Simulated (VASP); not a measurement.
# SnS2 (P6_3mc) in VASP: relaxation of cell and atoms with PBEsol+D3(BJ)

Aim: the relaxation of cell and atoms of SnS2 with PBEsol+D3(BJ).

All numbers are computed with VASP 6.6.1; they aren't measurements. Logs are shortened: lines on timing, memory, paths and dates and some standing lists are left out, and cuts for length are marked.

## (1) The crystal as given

It takes space group P6_3mc (No. 186, hexagonal). The conventional cell has a = 3.676 Å, b = 3.676 Å, c = 12.339 Å, α = 90.00°, β = 90.00°, γ = 120.00°. Sn (site symmetry 3m) has 6 S at 2.58 Å as nearest neighbours. S (site symmetry 3m) has 3 Sn at 2.58 Å as nearest neighbours. S (site symmetry 3m) is surrounded by 3 Sn at 2.58 Å.

Measurements of this composition are mostly on another form, of space group No. 164.

## (2) Relaxation of cell and atoms, PBEsol+D3(BJ)

The input, INCAR:

```
SYSTEM = SnS2
  PREC = Accurate
  ENCUT = 600
  EDIFF = 1E-7
  ISMEAR = 0
  SIGMA = 0.02
  LREAL = .FALSE.
  LASPH = .TRUE.
  NELM = 100
  ALGO = Fast
  ISIF = 3
  LWAVE = .FALSE.
  LCHARG = .FALSE.
  GGA = PS
  IVDW = 12
  IBRION = 2
  NSW = 80
  EDIFFG = -0.004
```

The input, KPOINTS:

```
Automatic mesh
0
G
  9 9 4
  0 0 0
```

The input, POSCAR:

```
SnS2
1.0
    3.6758468800      0.0000000000      0.0000000000
   -1.8379234400      3.1833767800      0.0000000000
    0.0000000000      0.0000000000     12.3389486200
Sn S
2 4
Direct
    0.3333333300      0.6666666700      0.6250100700
    0.6666666700      0.3333333300      0.1250100700
    0.6666666700      0.3333333300      0.7434041200
    0.3333333300      0.6666666700      0.2434041200
    0.0000000000      0.0000000000      0.0065878100
    0.0000000000      0.0000000000      0.5065878100
```

Potentials or basis: VASP PAW PBE potentials, release 64 (Sn_d, S).

Launch:

```sh
$ cat potpaw_PBE.64/Sn_d/POTCAR potpaw_PBE.64/S/POTCAR > POTCAR
$ mpirun -np 1 vasp_std > vasp.out
```

OUTCAR:

```text
SYSTEM = SnS2
   PREC = Accurate
   ENCUT = 600
   EDIFF = 1E-7
   ISMEAR = 0
   LREAL = .FALSE.
   LASPH = .TRUE.
   NELM = 100
   ISIF = 3
   GGA = PS
   IVDW = 12
   IBRION = 2
   NSW = 80
   EDIFFG = -0.004
 IVDW          = 12

 ion  position               nearest neighbor table
   1  0.333  0.667  0.625-   3 2.58   3 2.58   3 2.58   6 2.58   6 2.58   6 2.58
   2  0.667  0.333  0.125-   4 2.58   4 2.58   4 2.58   5 2.58   5 2.58   5 2.58
   3  0.667  0.333  0.743-   1 2.58   1 2.58   1 2.58
   4  0.333  0.667  0.243-   2 2.58   2 2.58   2 2.58
   5  0.000  0.000  0.007-   2 2.58   2 2.58   2 2.58
   6  0.000  0.000  0.507-   1 2.58   1 2.58   1 2.58

  LATTYP: Found a hexagonal cell.
 ALAT       =     3.6758468800
 C/A-ratio  =     3.3567634950

  Lattice vectors:

 A1 = (   3.6758468800,   0.0000000000,   0.0000000000)
 A2 = (  -1.8379234400,   3.1833767800,   0.0000000000)
 A3 = (   0.0000000000,   0.0000000000,  12.3389486200)

Analysis of symmetry for initial positions (statically):
=====================================================================
 Subroutine PRICEL returns:
 Original cell was already a primitive cell.

 Routine SETGRP: Setting up the symmetry group for a
 hexagonal supercell.

 Subroutine GETGRP returns: Found 12 space group operations
 (whereof  6 operations were pure point group operations)
 out of a pool of 24 trial point group operations.

The static configuration has the point symmetry C_3v.
 The point group associated with its full space group is C_6v.

Analysis of symmetry for dynamics (positions and initial velocities):
=====================================================================
 Subroutine PRICEL returns:
 Original cell was already a primitive cell.

 Routine SETGRP: Setting up the symmetry group for a
 hexagonal supercell.

 Subroutine GETGRP returns: Found 12 space group operations
 (whereof  6 operations were pure point group operations)
 out of a pool of 24 trial point group operations.

The dynamic configuration has the point symmetry C_3v.
 The point group associated with its full space group is C_6v.

 Subroutine INISYM returns: Found 12 space group operations
 (whereof  6 operations are pure point group operations),
 and found     1 'primitive' translations

----------------------------------------------------------------------------------------

                                     Primitive cell

  volume of cell :     144.3855

  direct lattice vectors                    reciprocal lattice vectors
     3.675846880  0.000000000  0.000000000     0.272046152  0.157065919  0.000000000
    -1.837923440  3.183376780  0.000000000     0.000000000  0.314131838  0.000000000
     0.000000000  0.000000000 12.338948620     0.000000000  0.000000000  0.081044182

  length of vectors
     3.675846880  3.675846881 12.338948620     0.314131838  0.314131838  0.081044182

  position of ions in fractional coordinates (direct lattice)
     0.333333330  0.666666670  0.625010070
     0.666666670  0.333333330  0.125010070
     0.666666670  0.333333330  0.743404120
     0.333333330  0.666666670  0.243404120
     0.000000000  0.000000000  0.006587810
     0.000000000  0.000000000  0.506587810

  ion indices of the primitive-cell ions
   primitive index   ion index
                 1           1
                 2           2
                 3           3
                 4           4
                 5           5
                 6           6

----------------------------------------------------------------------------------------

 KPOINTS: Automatic mesh

Automatic generation of k-mesh.
 Grid dimensions read from file:
 generate k-points for:    9    9    4

 Generating k-lattice:

  Cartesian coordinates                     Fractional coordinates (reciprocal lattice)
     0.030227350  0.017451769  0.000000000     0.111111111  0.000000000  0.000000000
     0.000000000  0.034903538  0.000000000     0.000000000  0.111111111  0.000000000
     0.000000000  0.000000000  0.020261046     0.000000000  0.000000000  0.250000000

  Length of vectors
     0.034903538  0.034903538  0.020261046

  Shift w.r.t. Gamma in fractional coordinates (k-lattice)
     0.000000000  0.000000000  0.000000000

 Subroutine IBZKPT returns following result:
 ===========================================

 Found     36 irreducible k-points:

 Following reciprocal coordinates:
            Coordinates               Weight
  0.000000  0.000000  0.000000      1.000000
  0.111111  0.000000  0.000000      6.000000
  0.222222 -0.000000  0.000000      6.000000
  0.333333  0.000000  0.000000      6.000000
  0.444444 -0.000000  0.000000      6.000000
  0.111111  0.111111  0.000000      6.000000
[... 16 lines left out ...]
  0.333333  0.222222  0.250000     24.000000
  0.333333  0.333333  0.250000      4.000000
 [... further k-points ...]
   k-points           NKPTS =     36   k-points in BZ     NKDIM =     36   number of bands    NBANDS=     31
   number of dos      NEDOS =    301   number of ions     NIONS =      6
   total plane-waves  NPLWV =  90000
   dimension x,y,z NGX =    30 NGY =   30 NGZ =  100
   dimension x,y,z NGXF=    60 NGYF=   60 NGZF=  200
   ions per type =               2   4
   NGX,Y,Z   is equivalent  to a cutoff of  13.57, 13.57, 13.47 a.u.
   NGXF,Y,Z  is equivalent  to a cutoff of  27.14, 27.14, 26.95 a.u.
 SYSTEM =  SnS2
   PREC   = accura    normal or accurate (medium, high low for compatibility)
   ISTART =      0    job   : 0-new  1-cont  2-samecut
   ICHARG =      2    charge: 1-file 2-atom 10-const
   ISPIN  =      1    spin polarized calculation?
   LNONCOLLINEAR =      F non collinear calculations
   LSORBIT =      F    spin-orbit coupling
   LASPH  =      T    aspherical Exc in radial PAW
   ENCUT  =  600.0 eV  44.10 Ry    6.64 a.u.   7.34  7.34 24.64*2*pi/ulx,y,z
   NELM   =    100;   NELMIN=  2; NELMDL= -5     # of ELM steps
   EDIFF  = 0.1E-06   stopping-criterion for ELM
   LREAL  =      F    real-space projection
   EDIFFG = -.4E-02   stopping-criterion for IOM
   NSW    =     80    number of steps for IOM
   IBRION =      2    ionic relax: 0-MD 1-quasi-New 2-CG
   NFREE  =      1    steps in history (QN), initial steepest desc. (CG)
   ISIF   =      3    stress and relaxation
   ISYM   =      2    0-nonsym 1-usesym 2-fastsym
   POTIM  = 0.5000    time-step for ionic-motion
   TEBEG  =    0.0;   TEEND  =   0.0 temperature during run
   PSTRESS=    0.0 pullay stress
   NELECT =      52.0000    total number of electrons
   NUPDOWN=      -1.0000    fix difference up-down
   EMIN   =  10.00;   EMAX   =-10.00  energy-range for DOS
   EFERMI =   0.00;   METHOD = LEGACY
   ISMEAR =     0;   SIGMA  =   0.02  broadening in eV -4-tet -1-fermi 0-gaus
   EFERMI_NEDOS =   21; number of points for ismear=-14 and -15
   IALGO  =     68    algorithm
   IMIX   =      4    mixing-type and parameters
     AMIX     =   0.40;   BMIX     =  1.00
     AMIX_MAG =   1.60;   BMIX_MAG =  1.00
  volume/ion in A,a.u.               =      24.06       162.39
  Fermi-wavevector in a.u.,A,eV,Ry     =   1.164755  2.201069 18.458415  1.356655
  Thomas-Fermi vector in A             =   2.301290
   LORBIT       =      0    0 simple, 1 ext, 2 COOP (PROOUT), +10 PAW based schemes
   GGA     = PS    functional components
   LHFCALC =     F    Hartree Fock is set to
   AEXX    =    0.0000 exact exchange contribution
   IVDW    =    12    specifies the selected vdW correction
   LEPSILON=     F    determine dielectric tensor
   LRPA    =     F    only Hartree local field effects (RPA)
 conjugate gradient relaxation of ions
 non-spin polarized calculation
 RMM-DIIS sequential band-by-band and
 Gauss-broadening in eV      SIGMA  =   0.02
  energy-cutoff  :      600.00
  volume of cell :      144.39
 maximum number of plane-waves:      4867
 NGX is ok and might be reduce to    30
   NGX = 15   NGY = 15   NGZ = 49

--------------------------------------- Ionic step        1  -------------------------------------------

 number of electron      51.9999990 magnetization

 Free energy of the ion-electron system (eV)
  ---------------------------------------------------
  ext. energy  EPLUGINS =         0.00000000
  ---------------------------------------------------
  free energy    TOTEN  =       -28.53514853 eV

  energy without entropy =      -28.53514853  energy(sigma->0) =      -28.53514853

------------------------ aborting loop because EDIFF is reached ----------------------------------------

 Edisp (eV)   -1.59576

 E8    (eV) :    -1.0061
[... 117 lines left out ...]
  FREE ENERGIE OF THE ION-ELECTRON SYSTEM (eV)
  ---------------------------------------------------
  free  energy   TOTEN  =       -30.1708307558 eV

  energy  without entropy=      -30.1708307558  energy(sigma->0) =      -30.17083076

 E-fermi :   5.1508     XC(G=0):  -9.9987

 val. band max:        5.0017155291   @ k =   0.1111   0.1111   0.0000
 cond. band min:       6.2079595137   @ k =   0.4444  -0.0000   0.0000
 fundamental gap:      1.2062439846
 Fermi energy:         5.1507881131

 k-point     1 :       0.0000    0.0000    0.0000
  band No.  band energies     occupation
      1     -15.8431      2.00000
      2     -15.8431      2.00000
      3     -15.8431      2.00000
      4     -15.8431      2.00000
      5     -15.7907      2.00000
      6     -15.7904      2.00000
[... 805 lines left out ...]
     30      10.7494      0.00000
     31      10.7495      0.00000

 [... further k-points ...]

[... ionic steps 4 to 16 ...]

--------------------------------------- Ionic step       17  -------------------------------------------

 number of electron      51.9999995 magnetization

------------------------ aborting loop because EDIFF is reached ----------------------------------------
[... 83 lines left out ...]
--------------------------------------- Ionic step       19  -------------------------------------------

 number of electron      51.9999995 magnetization

 Free energy of the ion-electron system (eV)
  ---------------------------------------------------
  ext. energy  EPLUGINS =         0.00000000
  ---------------------------------------------------
  free energy    TOTEN  =       -28.46410353 eV

  energy without entropy =      -28.46410353  energy(sigma->0) =      -28.46410353

 E-fermi :   5.7743     XC(G=0): -10.2070

 val. band max:        5.6875668971   @ k =   0.1111   0.0000   0.0000
 cond. band min:       6.5341962630   @ k =   0.4444  -0.0000   0.0000
 fundamental gap:      0.8466293659
 Fermi energy:         5.7742744478

 k-point     1 :       0.0000    0.0000    0.0000
  band No.  band energies     occupation
      1     -15.4384      2.00000
      2     -15.4384      2.00000
      3     -15.4384      2.00000
      4     -15.4384      2.00000
      5     -15.3920      2.00000
      6     -15.3916      2.00000
[... 805 lines left out ...]
     30      11.2173      0.00000
     31      11.2173      0.00000

 [... further k-points ...]

------------------------ aborting loop because EDIFF is reached ----------------------------------------

 Edisp (eV)   -1.83539

 E8    (eV) :    -1.1603
[... 29 lines left out ...]
  FREE ENERGIE OF THE ION-ELECTRON SYSTEM (eV)
  ---------------------------------------------------
  free  energy   TOTEN  =       -30.2994962998 eV

  energy  without entropy=      -30.2994962998  energy(sigma->0) =      -30.29949630

 reached required accuracy - stopping structural energy minimisation
```

Run time: 28 min. Hardware: 1 thread of Intel Xeon 6975P-C (Granite Rapids), shared host; peak memory 0.45 GiB.

Results:

```yaml
Free_energy: -30.2995 eV
Relaxed_volume: 21.17 Å³/atom
Relaxed_cell: a = 3.623 Å, b = 3.623 Å, c = 11.174 Å, α = 90.00°, β = 90.00°, γ = 120.00°
Space_group_after_relaxing_to_0.05_Å: P6_3mc (No. 186)
Energy_gained_by_relaxing: 28.1 meV/atom
Ionic_steps: 19
Pressure_after_relaxing: 0.0 GPa
Band_gap_on_the_k_mesh: 0.85 eV, indirect (least direct gap 1.30 eV)
Dispersion_energy_per_atom: -0.306 eV
```

The path:
```tsv
step	energy change (eV)	largest force (eV/Å)	pressure (GPa)	volume (Å³)
1	0.0000	0.0622	-2.43	144.39
2	-0.0275	0.5515	1.69	136.90
3	-0.0399	0.3688	0.12	139.50
4	-0.0601	0.2445	0.00	138.30
5	-0.0724	0.0358	-0.17	136.33
6	-0.0907	0.0346	-0.16	135.06
7	-0.1373	0.0367	0.03	131.21
8	-0.1544	0.0602	1.34	123.45
9	-0.1642	0.0693	0.69	126.83
10	-0.1648	0.0678	0.79	126.16
11	-0.1529	0.2409	-1.80	128.78
12	-0.1681	0.0464	-0.04	126.99
13	-0.1685	0.0163	0.02	127.01
14	-0.1686	0.0103	0.01	127.01
15	-0.1686	0.0091	0.01	127.01
16	-0.1686	0.0079	-0.01	127.05
17	-0.1686	0.0040	0.00	127.03
18	-0.1686	0.0044	0.00	127.03
19	-0.1686	0.0006	0.02	127.04
```

Final structure:
```
Sn S
1.0
     3.62328    0.00000    0.00000
    -1.81164    3.13785    0.00000
     0.00000    0.00000   11.17371
Sn S
2 4
Direct
  0.33333 0.66667 0.62516
  0.66667 0.33333 0.12516
  0.66667 0.33333 0.75696
  0.33333 0.66667 0.25696
  0.00000 0.00000 0.99288
  0.00000 0.00000 0.49288
```

Caveat: the PAW data sets were made with another functional, which shifts forces and pressure a little; spin-orbit coupling is left out, which moves the levels of the heavy elements; an odd mesh through Γ misses points on the zone boundary, where band edges often lie.
